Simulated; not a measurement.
## SbAs under changes of volume

One of the cells (26.599 Å³/atom); the others are scaled copies at fixed shape and fractional positions:

```xyz
2
Lattice="2.0327 1.1736 3.7166 -2.0327 1.1736 3.7166 0.0000 -2.3472 3.7166" Properties=species:S:1:pos:R:3 pbc="T T T"
Sb    0.0000    0.0000    8.5954
As    0.0000    0.0000    2.5544
```

The cell is a database's computed one.

| Quantity | Value |
| --- | --- |
| Program | unnamed code |
| Functional | LDA |
| Potentials or basis | built-in PAW |
| Cutoff | 420 eV (not typed: the program's choice for these potentials) |
| k mesh | 8 × 8 × 8 |
| Occupations | fermi-dirac, width 0.05 eV |
| Spin | no spin polarisation |

| volume (Å³/atom) | energy over the lowest point (meV/atom) | pressure (GPa) | largest force (eV/Å) |
| --- | --- | --- | --- |
| 25.003 | 0.71 | 0.9 | 0.386 |
| 25.535 | 0.00 | -0.5 | 0.246 |
| 26.067 | 3.96 | -1.9 | 0.117 |
| 26.599 | 12.10 | -3.0 | 0.002 |
| 27.131 | 23.98 | -4.1 | 0.112 |
| 27.663 | 39.21 | -5.1 | 0.215 |
| 28.194 | ? | ? | ? |

Question: What does the run at 28.194 Å³/atom give?

Answer: Energy over the lowest point 57.43 meV/atom; pressure -5.9 GPa; largest force 0.311 eV/Å.

Worked out: A Birch-Murnaghan fit of order 3 (a polynomial in V^(-2/3)) to the other rows has its minimum at 25.34 Å³/atom with B0 = V·E''(V) = 70 GPa and B' = 4.3 at fixed shape and positions, which overstates the stiffness. It gives 57.40 meV/atom at 28.194 Å³/atom, against the run's 57.43, and -dE/dV = -5.9 GPa, against -5.9.

Energies are extrapolated to zero smearing.

Caveats: the PAW data sets come from PBE, with cores solved anew for the run's functional, which leaves a small shift of forces and pressure.

Time and hardware: 7 timed runs behind this (LDA single point; inputs of 2 atoms) took 5.9 to 6.9 s of wall time each (median 6.8 s), on 2 threads of Intel Xeon at 2.5 GHz (Skylake/Cascade Lake). Launch command: `dft run input.yaml --threads 2 --pin off --max-ram 5632MiB --backend cpu --events-out ev --progress --plain --runs-dir out`. The hosts were shared, and the program was a development build.
